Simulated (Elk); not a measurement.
## Bands of GeAs

```
Ge As
1.0
    -1.86660    1.86660    3.02904
     1.86660   -1.86660    3.02904
     1.86660    1.86660   -3.02904
Ge As
1 1
Cartesian
  0.0000 0.0000 6.0463
  0.0000 0.0000 2.5198
```

Atoms are numbered in the order listed.

Structure from Materials Project entry mp-7591 (possibly hypothetical), not relaxed further.

Theory: DFT, PBE, all-electron APW+lo, Dirac cores, scalar-relativistic bands with second-variational spin-orbit coupling in Elk 11.2.3 with local patches.

Sampling and basis: a Γ-centred 12×12×12 k mesh, Fermi–Dirac smearing of 0.0272 eV, R·Kmax = 8 on the mean sphere radius, lmax = 10, no spin polarisation; no run of a second program bears this one out, and levels, gaps and moments can depend on Elk's basis and start; second-variational spin–orbit splittings of p shells run somewhat low.

Points in fractions of the reciprocal vectors of this cell: Γ (0, 0, 0), X (0, 0, 0.5), P (0.25, 0.25, 0.25), N (0, 0.5, 0), M (0.5, 0.5, -0.5), S (0.345, 0.655, -0.345), S0 (-0.345, 0.345, 0.345). The path joins them by straight lines in the order Γ–X–P–N–Γ–M–S–S0–Γ; legs that retrace an earlier one aren't tabulated. Energies are in eV from the Fermi level.

(1) Metal or insulator at this level of theory?

(2) Tabulate bands 26 to 33, counted from the lowest band of the run, along the path.

## Answers

(1) No gap opens: metallic or semimetallic.

(2) 
```tsv
k (1/Å)	point	band 26	band 27	band 28	band 29	band 30	band 31	band 32	band 33
0.00	Γ	-1.27	-1.02	-1.02	-0.65	-0.65	3.14	3.14	4.46
0.30		-1.78	-1.28	-1.25	0.91	0.95	3.15	3.28	3.47
0.60		-2.89	-2.54	-2.51	-0.12	-0.07	2.97	2.97	3.75
0.89		-4.42	-3.70	-3.70	-2.15	-2.13	2.21	2.21	5.22
1.19	X	-5.94	-4.00	-4.00	-2.63	-2.63	1.94	1.94	6.05
1.45		-5.73	-4.41	-4.41	-1.79	-1.79	2.81	2.81	4.22
1.71	P	-5.18	-5.14	-5.14	-0.67	-0.67	2.54	2.54	4.90
1.99		-4.34	-3.96	-3.93	-0.87	-0.87	1.99	1.99	5.50
2.27		-2.57	-1.91	-1.79	-0.78	-0.73	1.33	1.34	4.55
2.55	N	-2.07	-0.19	-0.19	0.42	0.42	1.61	1.61	2.52
2.80		-1.92	-0.47	-0.47	0.51	0.51	2.04	2.06	2.19
3.04		-1.53	-0.83	-0.83	0.47	0.48	2.13	2.14	3.31
3.29		-1.16	-0.95	-0.95	-0.17	-0.16	2.76	2.80	4.25
3.54	Γ	-1.27	-1.02	-1.02	-0.65	-0.65	3.14	3.14	4.46
3.80		-1.59	-1.38	-1.38	-0.28	-0.28	2.45	2.45	5.03
4.06		-2.26	-2.06	-2.06	-1.72	-1.72	4.17	4.17	4.24
4.32		-3.01	-2.78	-2.78	-2.59	-2.59	3.59	3.59	6.89
4.58	M	-3.43	-2.97	-2.97	-2.78	-2.78	3.36	3.36	7.88
4.75		-4.32	-2.77	-2.76	-1.98	-1.97	3.87	3.87	7.20
4.92		-5.05	-2.42	-2.42	-1.04	-1.02	5.21	5.23	5.77
5.10	S	-5.13	-1.85	-1.85	-0.17	-0.16	4.28	4.28	5.16
5.34		-4.29	-1.20	-1.20	0.62	0.64	3.06	3.06	3.52
5.59		-2.57	-0.39	-0.39	0.95	0.97	1.84	1.86	1.97
5.83		-2.57	-0.39	-0.39	0.95	0.97	1.84	1.86	1.97
6.07		-4.29	-1.20	-1.20	0.62	0.64	3.06	3.06	3.52
6.32	S0	-5.13	-1.85	-1.85	-0.17	-0.16	4.28	4.28	5.16
6.61		-4.24	-0.53	-0.53	1.37	1.39	2.22	2.22	3.27
6.90		-2.75	-0.03	-0.03	1.64	1.65	2.02	2.02	3.02
7.19		-1.31	-0.80	-0.79	0.16	0.18	3.26	3.37	3.76
7.48	Γ	-1.27	-1.02	-1.02	-0.65	-0.65	3.14	3.14	4.46
```

The Elk run behind this (2 atoms in its input) needed 14 min on one thread of Arm Neoverse V1. Launch command: `OMP_NUM_THREADS=1 elk`. The host was shared, so the time is rough.
